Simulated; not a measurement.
Crystal: CrPdO2.

```
Pd Cr O
1.0
     1.47206    0.84989    6.01940
    -1.47206    0.84989    6.01940
     0.00000   -1.69978    6.01940
Pd Cr O
1 1 2
Cartesian
  0.0000 0.0000 0.0000
  0.0000 0.0000 9.0291
  0.0000 0.0000 2.0103
  0.0000 0.0000 16.0478
```

The cell is a database's computed one.

- Program: an electronic-structure code
- Task: relaxation of cell and atoms
- Functional: PBEsol
- Potentials or basis: built-in PAW
- Cutoff: 420 eV (not typed: the program's choice for these potentials)
- k mesh: 10 × 10 × 10
- Occupations: fermi-dirac, width 0.05 eV
- Spin: collinear spin, ferromagnetic start
- Starting moments: [0.0, 3.0, 0.0, 0.0] μB

At the start: volume 11.30 Å³/atom.

Q: Where does the relaxation end?

A: It ends after 8 steps and the volume is 11.03 Å³/atom (-2.3 %); space group R-3m (No. 166, to 0.05 Å); moment 2.78 μB per cell.

Step by step:
| step | energy change (eV) | largest force (eV/Å) | volume (Å³) |
| --- | --- | --- | --- |
| 1 | 0.0000 | 0.2087 | 45.18 |
| 2 | -0.0179 | 0.1364 | 44.45 |
| 3 | -0.0214 | 0.0265 | 44.13 |
| 4 | -0.0214 | 0.0065 | 44.15 |
| 5 | -0.0214 | 0.0002 | 44.15 |
| 6 | -0.0176 | 0.0002 | 44.15 |
| 7 | -0.0177 | 0.0000 | 44.12 |
| 8 | -0.0177 | 0.0001 | 44.12 |

Final structure:
```yaml
crystal:
  lattice:
    - [1.46040, 0.84316, 5.97218]
    - [-1.46040, 0.84316, 5.97218]
    - [0.00000, -1.68632, 5.97218]
  atoms:
    - { symbol: Pd, position: [0.00000, 0.00000, 0.00000] }
    - { symbol: Cr, position: [0.50000, 0.50000, 0.50000] }
    - { symbol: O, position: [0.11161, 0.11161, 0.11161] }
    - { symbol: O, position: [0.88839, 0.88839, 0.88839] }
```

Caveat: the plane-wave basis is chosen anew once the cell has moved, so the energies of steps on either side of that aren't comparable; the pressure holds a Pulay correction of +0.7 GPa for the finite cutoff; a cell with one magnetic atom can't hold antiferromagnetic order, which such compounds often take; the PAW data sets come from PBE, with cores solved anew for the run's functional, which leaves a small shift of forces and pressure.

The PBEsol cell relaxation behind this (4 atoms in its input) took 48 s of wall time on 2 threads of Intel Xeon Platinum 8488C (Sapphire Rapids), with a peak memory of 0.58 GiB. The command was `dft run input.yaml --threads 2 --pin off --max-ram 5632MiB --backend cpu --events-out ev --progress --plain --runs-dir out`. The host was shared, and the program was a development build.
